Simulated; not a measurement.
# Zr3N4: ⁹¹Zr nuclear quadrupole resonance

Cell: a COD entry whose atoms were relaxed with PBE, the cell held.

Space group I-43d (No. 220); a = 6.7400 Å.

| site | Wyckoff | site symmetry | x | y | z |
| --- | --- | --- | --- | --- | --- |
| Zr | 12a | -4.. | 0.3750 | 0.0000 | 0.2500 |
| N | 16c | .3. | 0.0687 | 0.0687 | 0.0687 |

One atom of each set is listed; the run and its k-mesh use a cell of 14 atoms with edges of 5.84, 5.84, 5.84 Å.

The numbers come from a DFT calculation (PBE, plane waves and PAW (field gradients read without the response of the frozen cores, which leaves them typically 4 to 6 % off), scalar-relativistic, 420 eV cutoff, Γ-centred 6×6×6 k-points, Fermi–Dirac smearing 0.02 eV).

⁹¹Zr: I = 5/2, Q = -176.0 mb (year-2017 value). Static lattice, zero field.

Q: At which frequencies do the ⁹¹Zr NQR lines lie?

A: For I = 5/2 and η = 0 the lines are 3|C_Q|/20 and twice that; η pulls their ratio below 2.

```csv
site,atoms,V_zz (10²¹ V/m²),C_Q (MHz),η,line frequencies (MHz)
Zr,6,9.92,-42.2,0.00,"6.33, 12.7"
```

An axis of threefold or higher order runs through Zr, so V_zz lies along it and η is zero.

Without spin–orbit coupling (the program notes it for Zr) the gradients can shift by some per cent, and by up to a factor of two, as the program warns.

Run time: the run behind this (14 atoms in its input) needed 29 s of wall time on one thread of AMD EPYC 9R14 (Zen 4), with a peak memory of 0.54 GiB. Command: `dft run input.yaml --threads 1 --pin off --max-ram 3072MiB --backend cpu --events-out ev --progress --plain --runs-dir out`. The host was shared with other jobs. The program was a development build.
